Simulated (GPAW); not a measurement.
The system is WS2 (Tungstenite).

```xyz
6
Lattice="3.1800 0.0000 0.0000 -1.5900 2.7540 0.0000 0.0000 0.0000 12.5000" Properties=species:S:1:pos:R:3 pbc="T T T"
W     1.5900    0.9180    9.3750
W     0.0000    1.8360    3.1250
S     1.5900    0.9180    4.6875
S     0.0000    1.8360   10.9375
S     1.5900    0.9180    1.5625
S     0.0000    1.8360    7.8125
```

- Program: GPAW 26.7.0
- Task: relaxation of cell and atoms
- Functional: PBE
- Dispersion: D3(BJ)
- Potentials or basis: GPAW PAW data sets (gpaw-data 1.2.1)
- Cutoff: 600 eV
- Basis: pw
- k mesh: 5 × 5 × 2
- Occupations: fermi-dirac, width 0.05 eV
- Spin: no spin polarisation

At the start: pressure -1.5 GPa; volume 18.24 Å³/atom.

Question: Where does the relaxation end?

Answer: Over 12 steps the energy falls by 5.6 meV/atom and the volume is 17.41 Å³/atom (-4.6 %); space group P6_3/mmc (No. 194, to 0.05 Å).

The path:
```tsv
step	energy change (eV)	largest force (eV/Å)	pressure (GPa)	volume (Å³)
1	0.0000	0.1527	-1.52	109.47
2	-0.0028	0.1234	-1.55	109.33
3	-0.0176	0.1011	-1.45	107.79
4	-0.0195	0.0850	-1.10	107.42
5	-0.0220	0.0138	-0.08	106.66
6	-0.0223	0.0409	0.08	106.57
7	-0.0238	0.1041	0.42	106.32
8	-0.0260	0.1558	0.70	105.88
9	-0.0297	0.1768	0.86	105.05
10	-0.0322	0.1154	0.59	104.45
11	-0.0333	0.0301	0.15	104.37
12	-0.0335	0.0009	0.00	104.44
```

Final structure:
```
W S
1.0
     3.15348    0.00000    0.00000
    -1.57674    2.73100    0.00000
     0.00000    0.00000   12.12737
W S
2 4
Cartesian
  1.5767 0.9103 9.0955
  0.0000 1.8207 3.0318
  1.5767 0.9103 4.6074
  0.0000 1.8207 10.6711
  1.5767 0.9103 1.4563
  0.0000 1.8207 7.5200
```

Caveat: the k mesh is coarse (spacing up to 0.46 Å⁻¹), so the values aren't converged; the real-space grid changes only in steps as the cell moves.

The PBE+D3(BJ) cell relaxation behind this (6 atoms in its input) took 7 min of wall time on one thread of Arm Neoverse V1. The host was shared with other jobs.
